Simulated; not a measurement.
# MnSe (Fm-3m): a series of runs

One crystal, MnSe, is run at these levels: r2SCAN; tasks: band structure, single point, equation of state.

Program: an electronic-structure code. These are calculated values, not measurements. Logs are shortened: lines on timing, memory, paths and dates and some standing lists are left out, and cuts for length are marked.

## 1. The structure

It takes space group Fm-3m (No. 225, cubic). The conventional cell has a = 5.469 Å, b = 5.469 Å, c = 5.469 Å, α = 90.00°, β = 90.00°, γ = 90.00°. Se (site symmetry m-3m) has 6 Mn at 2.73 Å as nearest neighbours. Mn (site symmetry m-3m) has 6 Se at 2.73 Å as nearest neighbours.

The cell is a database's computed one.

## 2. Band structure, r2SCAN, collinear spin, ferromagnetic start

input.yaml

```yaml
crystal:
  lattice:
    - [0.0, 2.7342916492, 2.7342916492]
    - [2.7342916492, 0.0, 2.7342916492]
    - [2.7342916492, 2.7342916492, 0.0]
  atoms:
    - { symbol: Se, position: [0.5, 0.5, 0.5] }
    - { symbol: Mn, position: [0.0, 0.0, 0.0], spin: 4.0 }
hamiltonian:
  xc: r2scan
  pseudopotentials: { kind: paw }
magnetization:
  spin_polarized: true
kpoints:
  mp_grid: { grid: [8, 8, 8] }
  band_path:
    path:
      - [[0.0, 0.0, 0.0], [0.5, 0.0, 0.5], [0.5, 0.25, 0.75], [0.375, 0.375, 0.75], [0.0, 0.0, 0.0], [0.5, 0.5, 0.5], [0.625, 0.25, 0.625], [0.5, 0.25, 0.75], [0.5, 0.5, 0.5], [0.375, 0.375, 0.75]]
      - [[0.625, 0.25, 0.625], [0.5, 0.0, 0.5]]
    npoints: 14
scf:
  occupations: { method: fermi_dirac, width: 0.05 }
  n_extra_bands: 6
output:
  forces: true
  stress: true
  eigenvalues: true
  fatbands: false
```

Potentials or basis: built-in PAW.

The run is started by

```bash
dft run input.yaml --threads 2 --pin off --max-ram 5632MiB --backend cpu --events-out ev --progress --plain --runs-dir out
```

The program printed:

```text
Warning: RAYON_NUM_THREADS=2 ignored (pool sized by the plan → 2); use --threads N
scf.n_extra_bands = 6 over 16 filled bands (N_el = 31.0): the run solves 22 bands
Engine: dft, aarch64-unknown-linux-gnu
Pseudopotentials: kind: paw
Pseudopotential: Se, paw, valence charge 16, recommended cutoff 500 eV (meta_gga), Se.paw
Pseudopotential: Mn, paw, valence charge 15, recommended cutoff 500 eV (meta_gga), Mn.paw
Functional definition: r2SCAN
  parameter k0 = 0.174
  parameter k1 = 0.065
  parameter a1 = 4.9479
  exchange = r2scan_x(k0 = k0, k1 = k1, a1 = a1)
  correlation = r2scan_c
Crystal: 2 atoms, lattice volume = 40.885 Å³
Basis set: ecut = 500 eV, 1037 PW (Γ), exchange–correlation on 120×120×120 points (64 copies of the dense FFT grid, shifted against one another)
Bands: 22, of which v1, the nominal top of the filled ones, is band 16 counted from 1 (15 counted from 0)
Symmetry: 48 space group operations
Space group: Fm-3m (ITA 225), of the structure as read, at distance tolerance 3.4e-5 Å
Magnetic group: BNS 225.116 (UNI 1618), of the structure as read, at distance tolerance 3.4e-5 Å
k-points: 29 of 512
Non-local potential: Se, projectors of the file, l = 0: 2, l = 1: 2, l = 2: 3, l = 3: 1
Non-local potential: Mn, projectors of the file, l = 0: 3, l = 1: 2, l = 2: 3, l = 3: 1
PAW form: soft (Blöchl's): semilocal exchange-correlation on the pseudo side does not see the compensation charge
PAW frozen core: Se, regenerated for the run's functional (the file was generated under x = pbe(κ = 0.804, μ = 0.2195149727645171), c = pbe(β = 0.06672455060314922))
PAW frozen core: Mn, regenerated for the run's functional (the file was generated under x = pbe(κ = 0.804, μ = 0.2195149727645171), c = pbe(β = 0.06672455060314922))
PAW one-centre angular grid: Se, 590 points (default); XC on 160 Gauss nodes
PAW one-centre angular grid: Mn, 590 points (default); XC on 160 Gauss nodes
Initial density: superposition of atomic densities (chi_scale 0.1, normalization cell, long waves kept (reshape's long-wave potential 0.00 eV rms))
Starting moments: Σ|m| = 4 μB on 1 of 2 sites
Initial wavefunctions: pseudopotential atomic-orbital guess
Functional: x = r2scan, c = r2scan; τ floored in thin density (d = 2e-4 eV/Å³)
SCF iter   1: F=—  HF=-9384.207910 eV  |F-HF|=—  |Δ(HF+E_count)|=         —  Δρ=1.06e-1 (↑1.06e-1 ↓3.28e-2)  dr2=7.37e0  dr2_τ=1.58e-2  dr2_m=6.18e-1  M=4.460 μB ∫|m|=4.464 μB  β_m=1.00  ethr=3.10e-3  ⟨swp⟩=5.0  Hψ=5040  notcnv=0
Mixer restart at iter 1: flushing history
preconditioner: auto → Kerker (q_TF=auto, 2.605 Å⁻¹)  [metal: Δε(μ)=0.067 eV  Ē_g=9.629 eV  σ=0.050 eV  W_gap=0.32  n_scr=14 (ndim 8)  ℏωp=20.9 eV  f_vac=0.000  D(μ)=1.59/eV (n_scr^D=14)]
spin=Collinear: Kerker preconditioning applied to the charge; magnetization (m = ρ↑ − ρ↓) channel mixes plain (no charge-response kernel on spin).
SCF iter   2: F=—  HF=-9383.617445 eV  |F-HF|=—  |Δ(HF+E_count)|=   5.90e-1  Δρ=3.43e-2 (↑3.43e-2 ↓2.96e-2)  dr2=1.92e0  dr2_τ=1.94e-2  dr2_m=8.31e-3  M=4.673 μB ∫|m|=4.681 μB  β_m=1.00  ethr=3.10e-3  ⟨swp⟩=2.9  Hψ=3158  notcnv=0  defer=19  κ⁻¹=1.0e0(r=1)
SCF iter   3: F=—  HF=-9383.673183 eV  |F-HF|=—  |Δ(HF+E_count)|=   5.57e-2  Δρ=1.16e-2 (↑1.16e-2 ↓1.09e-2)  dr2=2.05e-1  dr2_τ=8.80e-4  dr2_m=4.88e-4  M=4.859 μB ∫|m|=4.868 μB  β_m=1.00  ethr=3.10e-3  ⟨swp⟩=2.5  Hψ=2268  notcnv=0  defer=20  κ⁻¹=5.0e-2(r=2)
SCF iter   4: F=—  HF=-9383.674496 eV  |F-HF|=—  |Δ(HF+E_count)|=         —  Δρ=8.04e-3 (↑7.33e-3 ↓8.04e-3)  dr2=7.02e-2  dr2_τ=1.04e-3  dr2_m=1.34e-3  M=4.935 μB ∫|m|=4.944 μB  β_m=1.00  ethr=6.60e-4  ⟨swp⟩=2.4  Hψ=2237  notcnv=0  defer=38
Mixer restart at iter 4: flushing history
SCF iter   5: F=—  HF=-9383.710304 eV  |F-HF|=—  |Δ(HF+E_count)|=   3.58e-2  Δρ=6.17e-3 (↑5.66e-3 ↓6.17e-3)  dr2=3.70e-2  dr2_τ=4.11e-4  dr2_m=7.15e-4  M=4.953 μB ∫|m|=4.962 μB  β_m=1.00  ethr=2.27e-4  ⟨swp⟩=2.1  Hψ=1677  notcnv=0  defer=38  κ⁻¹=1.0e0(r=1)
SCF iter   6: F=—  HF=-9383.798675 eV  |F-HF|=—  |Δ(HF+E_count)|=   8.84e-2  Δρ=2.76e-3 (↑2.68e-3 ↓2.76e-3)  dr2=8.94e-3  dr2_τ=4.01e-5  dr2_m=2.41e-5  M=4.977 μB ∫|m|=4.985 μB  β_m=1.00  ethr=1.19e-4  ⟨swp⟩=2.6  Hψ=2362  notcnv=0  defer=38  κ⁻¹=7.2e-3(r=2)
SCF iter   7: F=—  HF=-9383.818297 eV  |F-HF|=—  |Δ(HF+E_count)|=   1.96e-2  Δρ=2.70e-3 (↑2.00e-3 ↓2.70e-3)  dr2=6.93e-3  dr2_τ=5.06e-5  dr2_m=2.31e-4  M=4.981 μB ∫|m|=4.988 μB  β_m=1.00  ethr=2.88e-5  ⟨swp⟩=1.9  Hψ=1535  notcnv=0  defer=39  κ⁻¹=7.2e-3(r=3)
SCF iter   8: F=—  HF=-9383.832238 eV  |F-HF|=—  |Δ(HF+E_count)|=   1.39e-2  Δρ=1.95e-3 (↑1.28e-3 ↓1.95e-3)  dr2=2.84e-3  dr2_τ=3.96e-5  dr2_m=2.76e-4  M=4.985 μB ∫|m|=4.993 μB  β_m=1.00  ethr=2.23e-5  ⟨swp⟩=2.1  Hψ=1872  notcnv=0  defer=39  κ⁻¹=5.2e-3(r=4)
SCF iter   9: F=—  HF=-9383.833021 eV  |F-HF|=—  |Δ(HF+E_count)|=   7.83e-4  Δρ=8.60e-4 (↑8.60e-4 ↓8.19e-4)  dr2=5.82e-4  dr2_τ=8.75e-6  dr2_m=4.74e-6  M=4.990 μB ∫|m|=4.997 μB  β_m=1.00  ethr=9.18e-6  ⟨swp⟩=2.0  Hψ=2413  notcnv=0  defer=39  κ⁻¹=3.1e-4(r=5)
SCF iter  10: F=—  HF=-9383.833529 eV  |F-HF|=—  |Δ(HF+E_count)|=   5.07e-4  Δρ=7.56e-4 (↑7.56e-4 ↓6.54e-4)  dr2=4.07e-4  dr2_τ=6.25e-6  dr2_m=3.99e-6  M=4.990 μB ∫|m|=4.997 μB  β_m=1.00  ethr=1.88e-6  ⟨swp⟩=1.0  Hψ=1420  notcnv=0  defer=39  κ⁻¹=9.3e-5(r=6)
SCF iter  11: F=—  HF=-9383.834770 eV  |F-HF|=—  |Δ(HF+E_count)|=   1.24e-3  Δρ=1.78e-4 (↑1.78e-4 ↓1.25e-4)  dr2=1.02e-5  dr2_τ=1.10e-7  dr2_m=3.60e-6  M=4.988 μB ∫|m|=4.996 μB  β_m=1.00  ethr=1.31e-6  ⟨swp⟩=2.3  Hψ=2090  notcnv=0  defer=39  κ⁻¹=3.5e-6(r=7)
SCF iter  12: F=—  HF=-9383.834831 eV  |F-HF|=—  |Δ(HF+E_count)|=   6.13e-5  Δρ=8.30e-5 (↑7.81e-5 ↓8.30e-5)  dr2=5.60e-6  dr2_τ=6.20e-8  dr2_m=2.08e-7  M=4.988 μB ∫|m|=4.996 μB  β_m=1.00  ethr=3.29e-8  ⟨swp⟩=2.0  Hψ=2098  notcnv=0  defer=39  κ⁻¹=2.5e-6(r=8)
SCF iter  13: F=—  HF=-9383.834879 eV  |F-HF|=—  |Δ(HF+E_count)|=   4.85e-5  Δρ=6.07e-5 (↑3.91e-5 ↓6.07e-5)  dr2=1.73e-6  dr2_τ=3.02e-8  dr2_m=5.02e-7  M=4.988 μB ∫|m|=4.995 μB  β_m=1.00  ethr=1.81e-8  ⟨swp⟩=2.0  Hψ=2174  notcnv=0  defer=39  κ⁻¹=3.2e-6(r=8)
SCF iter  14: F=—  HF=-9383.834881 eV  |F-HF|=—  |Δ(HF+E_count)|=   1.21e-6  Δρ=2.50e-5 (↑1.88e-5 ↓2.50e-5)  dr2=2.82e-7  dr2_τ=1.48e-8  dr2_m=2.73e-8  M=4.988 μB ∫|m|=4.995 μB  β_m=1.00  ethr=5.57e-9  ⟨swp⟩=2.0  Hψ=2128  notcnv=0  defer=39  κ⁻¹=1.5e-5(r=8)
SCF iter  15: F=—  HF=-9383.834881 eV  |F-HF|=—  |Δ(HF+E_count)|=   9.04e-7  Δρ=1.66e-5 (↑1.66e-5 ↓9.35e-6)  dr2=9.91e-8  dr2_τ=1.95e-9  dr2_m=1.26e-8  M=4.988 μB ∫|m|=4.995 μB  β_m=1.00  ethr=9.09e-10  ⟨swp⟩=2.0  Hψ=2179  notcnv=0  defer=39  κ⁻¹=1.5e-6(r=8)
SCF iter  16: F=—  HF=-9383.834882 eV  |F-HF|=—  |Δ(HF+E_count)|=   7.11e-7  Δρ=6.15e-6 (↑6.15e-6 ↓4.64e-6)  dr2=2.07e-8  dr2_τ=3.11e-10  dr2_m=8.96e-10  M=4.988 μB ∫|m|=4.995 μB  β_m=1.00  ethr=3.20e-10  ⟨swp⟩=2.0  Hψ=2174  notcnv=0  defer=39  κ⁻¹=4.5e-6(r=8)
SCF iter  17: F=-9383.834882 eV  HF=-9383.834882 eV  |F-HF|=1.55e-8  |Δ(HF+E_count)|=   3.02e-8  Δρ=4.43e-6 (↑4.43e-6 ↓2.74e-6)  dr2=1.50e-8  dr2_τ=1.47e-10  dr2_m=5.00e-10  M=4.988 μB ∫|m|=4.995 μB  ethr=6.66e-11  ⟨swp⟩=3.8  Hψ=4547  notcnv=0
SCF 1 converged in 17 iterations: F = -9383.834882 eV  dr2 = 1.50e-8
this state was not tested for a lower state beside it, because the mixer in use, unlike msr1, does not test its closes by its own steps (another_mixer; see scf.mixing.algorithm and scf.lower_state_search)
NSCF: frozen V_eff on 142 k-points
SCF converged after 17 iterations
Magnetization: 4.9879 μB (17.9940 up, 13.0060 down)
Absolute magnetization: 4.9882 μB (∫|ρ↑−ρ↓|, with the PAW one-centre terms)
Spin contamination: 0.0155 ħ² per cell (⟨S²⟩ above its minimum at these occupations)
Per-site moments (μB) at R_I (Å): [(0.14324361340219519, 1.127895305295), (4.527560928034644, 1.127895305295)]
Free energy (F): -9383.834882 eV
Harris-Foulkes:  -9383.834882 eV  (|F-HF|=1.55e-8)
Internal energy: -9383.833399 eV  (E = F + TS)
E sigma→0 (E₀):  -9383.834140 eV
Entropy (-TS):   -0.001484 eV (-0.742 meV/atom)
Fermi energy:    10.913391 eV
--- Per-component energies (eV) ---
  E_band       = -685.184896
  E_kinetic    = 417.846188
  E_local      = -4441.632847  (includes V_loc(G=0)·N_el)
  E_nonlocal   = -339.587886
  E_hartree    = 2023.202939
  E_xc         = -205.422684
  E_vxc        = -262.938769  (∫ρ·V_xc dr)
  E_paw        = -3244.049116  (= ΣΔE_a)
  E_vpaw       = -121.085981  (= ΣTr[D̂ρ^β])
  E_aug_tail   = -0.000215  (compensation charges beyond the density's cutoff)
  E_vtau       = 15.814744  (kinetic-family band-sum trace: ∫τ·v_τ [+ j·A + Jᵃ·Aᵃ] dr)
  E_ewald      = -3592.141964
  E_core_change = -2.047813  (= ΣΔE_core)
  E_smearing   = -0.001484  (= −TS)
  E_closure    = -0.000000  (closes the sum)
  Σ components = -9383.834882   (vs F -9383.834882, Δ=0.00e0)
--- Forces (eV/Å), atoms counted from 1 ---
  atom   1  Se     0.00000000    -0.00000000    -0.00000000
  atom   2  Mn    -0.00000000     0.00000000    -0.00000000
  max |Σ_I F_I| component: 2.90e-30 eV/Å
--- Stress (GPa, compression-positive) ---
       -0.032683      -0.000000       0.000000
        0.000000      -0.032683      -0.000000
        0.000000      -0.000000      -0.032683
  P = ⅓ Tr σ = -0.0327 GPa (-0.327 kbar)
--- Band table (eV; the first three rows and the last of 58) ---
  k-point 0 ↑: bands = ["-75.1072", "-42.5927", "-42.5927", "-42.5927", "-37.6595", "-37.6595", "-37.6510", "-37.6510", "-37.6510", "-4.1274", "6.6766", "6.6766", "6.6766", "6.7522", "6.7522", "9.2506", "9.2506", "9.2506", "12.1997", "19.3718", "19.3718", "19.3718"]
  k-point 1 ↑: bands = ["-75.1071", "-42.5933", "-42.5928", "-42.5928", "-37.6594", "-37.6594", "-37.6510", "-37.6510", "-37.6510", "-3.9869", "6.5095", "6.5139", "6.5139", "6.7354", "6.7354", "8.2753", "9.5305", "9.5305", "13.2765", "18.2109", "19.1408", "19.1408"]
  k-point 2 ↑: bands = ["-75.1071", "-42.5946", "-42.5931", "-42.5931", "-37.6592", "-37.6592", "-37.6509", "-37.6508", "-37.6508", "-3.6108", "5.5823", "6.0927", "6.0927", "6.8487", "6.8487", "7.4925", "10.1028", "10.1028", "14.2507", "17.7355", "17.7355", "17.7859"]
  k-point 28 ↓: bands = ["-68.8012", "-37.6230", "-37.6221", "-37.6161", "-37.6161", "-37.6156", "-36.3113", "-36.3113", "-36.3084", "-2.4631", "6.2636", "6.2636", "6.9038", "12.5564", "12.5935", "12.5935", "12.9477", "13.0924", "16.9203", "18.4463", "19.2320", "19.2320"]
```

It took 11 s on 2 threads of Arm Neoverse V2, shared host; peak memory 0.48 GiB.

Results:

| Property | Result |
| --- | --- |
| Free energy | -9383.8349 eV |
| Pressure | 0.0 GPa |
| Band gap on the k mesh | none (metal or under the smearing width) |
| Net moment | 4.99 μB per cell |
| Absolute moment | 4.99 μB per cell |
| Site moments | Se +0.14; Mn +4.53 μB |

Levels at the corners of the path, in eV from the Fermi level:
Spin up:
```csv
point,band 14,band 15,band 16,band 17,band 18,band 19,band 20,band 21,band 22
Γ,-4.16,-4.16,-1.66,-1.66,-1.66,1.29,8.46,8.46,8.46
X,-3.80,-3.80,-3.40,-3.40,-3.37,0.28,5.08,10.83,11.55
W,-3.80,-3.52,-3.50,-3.50,-2.82,3.78,6.20,7.38,7.38
K,-3.94,-3.85,-3.54,-3.20,-1.90,2.02,6.25,8.74,8.99
Γ,-4.16,-4.16,-1.66,-1.66,-1.66,1.29,8.46,8.46,8.46
L,-3.89,-3.89,-3.50,-0.07,-0.07,2.79,5.16,5.16,7.94
U,-3.94,-3.85,-3.54,-3.20,-1.90,2.02,6.25,8.74,8.99
W,-3.80,-3.52,-3.50,-3.50,-2.82,3.78,6.20,7.38,7.38
L,-3.89,-3.89,-3.50,-0.07,-0.07,2.79,5.16,5.16,7.94
K,-3.94,-3.85,-3.54,-3.20,-1.90,2.02,6.25,8.74,8.99
U,-3.94,-3.85,-3.54,-3.20,-1.90,2.02,6.25,8.74,8.99
X,-3.80,-3.80,-3.40,-3.40,-3.37,0.28,5.08,10.83,11.55
```
Spin down:
```csv
point,band 9,band 10,band 11,band 12,band 13,band 14,band 15,band 16,band 17,band 18
Γ,-47.22,-14.77,-1.40,-1.40,-1.40,1.00,1.00,1.03,1.03,1.03
X,-47.22,-13.44,-5.51,-3.09,-3.09,-0.05,1.40,1.95,2.18,2.18
W,-47.22,-13.38,-4.65,-4.65,-4.01,1.64,1.68,1.68,2.03,2.18
K,-47.22,-13.41,-5.07,-4.66,-3.16,0.94,1.98,2.05,2.18,2.18
Γ,-47.22,-14.77,-1.40,-1.40,-1.40,1.00,1.00,1.03,1.03,1.03
L,-47.22,-13.63,-6.27,-3.03,-3.03,1.93,1.93,2.08,3.54,3.73
U,-47.22,-13.41,-5.07,-4.66,-3.16,0.94,1.98,2.05,2.18,2.18
W,-47.22,-13.38,-4.65,-4.65,-4.01,1.64,1.68,1.68,2.03,2.18
L,-47.22,-13.63,-6.27,-3.03,-3.03,1.93,1.93,2.08,3.54,3.73
K,-47.22,-13.41,-5.07,-4.66,-3.16,0.94,1.98,2.05,2.18,2.18
U,-47.22,-13.41,-5.07,-4.66,-3.16,0.94,1.98,2.05,2.18,2.18
X,-47.22,-13.44,-5.51,-3.09,-3.09,-0.05,1.40,1.95,2.18,2.18
```

Caveat: the magnetic or orbital state may not be the lowest; a cell with one magnetic atom can't hold antiferromagnetic order, which such compounds often take; semilocal functionals often make such compounds metallic where correlation or magnetic order opens a gap, which also shifts bond lengths; the PAW data sets come from PBE, with cores solved anew for the run's functional, which leaves a small shift of forces and pressure.

[end of part 1 of 2]
